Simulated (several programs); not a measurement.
## Many methods on one cell: LiHF2 (R-3m)

LiHF2 (R-3m) from a database structure, relaxed with r2SCAN+rVV10 in the unnamed code, was computed with several methods. It is trigonal, R-3m (No. 166); a = 2.935 Å, c = 13.094 Å in the conventional setting, 8.14 Å³ an atom. Li has 6 F at 1.99 Å; H has 2 F at 1.13 Å; F has 1 H at 1.13 Å and 3 Li at 1.99 Å. Spin-unpolarised throughout; all numbers are computed.

```
Li H F
1.0
     2.52912   -1.46762   -0.25696
     2.52912    1.46762   -0.25696
    -2.92720    0.00000    4.68458
Li H F
1 1 2
Direct
  0.00000 0.00000 0.00000
  0.00000 0.00000 0.50000
  0.17340 0.17340 0.75979
  0.82660 0.82660 0.24021
```

Gaps and times are for a single point on this cell; volume and bulk modulus come from each method's own relaxation or energy curve at fixed shape, which is too stiff where a cell has free coordinates or axes. Times are rough, from shared hosts (Arm Neoverse N1; Arm Neoverse V1; Intel Xeon 6975P-C), and each method has its own mesh and cell size. A double dagger marks a value from a curve with shape and coordinates held. PM6 (MOPAC), PM7 (MOPAC), GFN1-xTB (tblite), GFN2-xTB (tblite) treat a cluster of cells at its zone centre, which samples few k points: where these miss a band edge, the gap comes out too large for that reason alone. Gaps from k meshes are read at a limited set of points (mesh, symmetry points, PBE's band edges), so each method's own least gap may be somewhat smaller. xTB and the PM methods were fitted mostly to molecules, and can miss a solid's gap by electronvolts. Minimal bases can be far off for gaps. Times of the plane-wave ladder aren't listed, since it ran on unlike processors and cards. Curves at held shape can't give the bulk modulus of a layered or molecular crystal, so none is listed. GLLB-SC's gap includes the derivative discontinuity. G0W0 is at finite bands, cutoff and mesh. d marks a direct gap, i an indirect one (no mark: not told apart), a dash a value that wasn't computed or didn't pass its checks.

| method | kind | gap (eV) | own volume (Å³/atom) | bulk modulus (GPa) | atoms computed | processor time |
| --- | --- | --- | --- | --- | --- | --- |
| PBE-D3(BJ) | semilocal | – | 8.55 | – | 4 | – |
| r2SCAN+rVV10 | semilocal | – | 8.14 | – | 4 | – |
| PBE-D4 | semilocal | – | 8.70 | – | 4 | – |
| light PBE (260 eV and a coarse mesh) | light plane-wave | 8.46 i | – | – | 4 | 0.71 s |
| LDA | semilocal | 8.09 i | – | – | 4 | – |
| PM7 (MOPAC) | semi-empirical | 9.94 | – | – | cluster | – |
| PM6 (MOPAC) | semi-empirical | 11.90 | – | – | cluster | – |
| GFN1-xTB (tblite) | tight binding | 3.30 | 8.18‡ | – | cluster | – |
| PBE | semilocal | 8.46 i | – | – | 4 | – |
| PBE/single zeta (GPAW) | small basis | 6.81 i | – | – | 4 | – |
| r2SCAN | semilocal | 9.23 i | – | – | 4 | – |
| GFN2-xTB (tblite) | tight binding | 6.19 | – | – | cluster | – |
| GLLB-SC (GPAW) | model potential | 14.26 | – | – | 4 | – |
| PBE/SZV (CP2K) | small basis | 7.50 i | – | – | 4 | – |
| PBE/DZVP (CP2K) | small basis | 8.50 i | 8.74‡ | – | 4 | – |
| LC-ωPBE | hybrid | 16.59 d | – | – | 4 | – |
| PBE0 | hybrid | 11.54 i | – | – | 4 | – |
| HSE06 | hybrid | 10.76 i | – | – | 4 | – |
| Hartree-Fock | exact exchange | 20.42 d | – | – | 4 | – |
| DDH-PBE0 | hybrid | 14.72 d | – | – | 4 | – |
| G0W0@LDA (140 eV screening cutoff) | many-body | 12.68 | – | – | 4 | – |
| G0W0@PBE (220 eV screening cutoff) | many-body | 12.95 | – | – | 4 | – |
| G0W0@HSE06 (140 eV screening cutoff) | many-body | 13.66 | – | – | 4 | – |
| G0W0@r2SCAN (210 eV screening cutoff) | many-body | 13.33 | – | – | 4 | – |

Against HSE06 (10.76 eV) and with closed or daggered gaps left aside, the nearest gap at the points sampled is that of PBE0 (+0.78 eV) and the farthest that of Hartree-Fock (+9.66 eV). HSE06 is only a yardstick of convenience: for gaps this wide it usually falls short of measured ones, so a larger value can be the better one.
